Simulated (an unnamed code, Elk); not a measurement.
# P: Fourier components of the all-electron density

```
P
1.0
     4.27290    0.00000    0.00000
     0.00000    4.27290    0.00000
     0.00000    0.00000    4.37800
P
1
Direct
  0.00000 0.00000 0.00000
```

The cell comes from COD entry 1534547, which wasn't checked; take it as a given geometry.

Level of theory: DFT, PBE, all-electron APW+lo, Dirac cores, scalar-relativistic bands (Elk 11.2.3 with local patches).

Sampling and basis: a Γ-centred 7×7×7 k mesh, Fermi–Dirac smearing of 0.0816 eV, R·Kmax = 8 on the mean sphere radius, lmax = 10, no spin polarisation; Elk's stock basis has no local orbital for empty d or f shells, so empty levels can lie too high; the unnamed code's LAPW agrees with Elk's plain run of this crystal in finding no gap (where the two part, Elk's levels and gaps are left out).

|F| is in electrons for the cell listed above (1 atom), for atoms at rest (no thermal factor, no anomalous dispersion); h k l refer to that cell's reciprocal vectors, one member of each set of equal d and |F|.

| h k l | count | d (Å) | sin θ/λ (1/Å) | F modulus (e) |
| --- | --- | --- | --- | --- |
| 0 0 1 | 2 | 4.3780 | 0.114 | 12.66 |
| 1 0 0 | 4 | 4.2729 | 0.117 | 12.57 |
| 0 1 1 | 8 | 3.0579 | 0.164 | 11.21 |
| 1 -1 0 | 4 | 3.0214 | 0.165 | 11.15 |
| 1 -1 -1 | 8 | 2.4867 | 0.201 | 10.28 |
| 0 0 2 | 2 | 2.1890 | 0.228 | 9.76 |
| 2 0 0 | 4 | 2.1365 | 0.234 | 9.65 |
| 1 0 -2 | 8 | 1.9482 | 0.257 | 9.24 |
| 2 0 1 | 8 | 1.9200 | 0.260 | ? |
| 1 -2 0 | 8 | 1.9109 | 0.262 | ? |
| 1 1 2 | 8 | 1.7727 | 0.282 | ? |
| 1 -2 1 | 16 | 1.7513 | 0.285 | 8.80 |

Fill in the row 1 -2 0.

|F| = 9.16 e.

Fill in the row 1 1 2.

|F| = 8.85 e.

Fill in the row 2 0 1.

|F| = 9.18 e.

What is F(000)?

The number of electrons in the cell, 15.

Wall-clock: unnamed code, 4.7 s, on one thread (processor not recorded). The unnamed code was a development build.
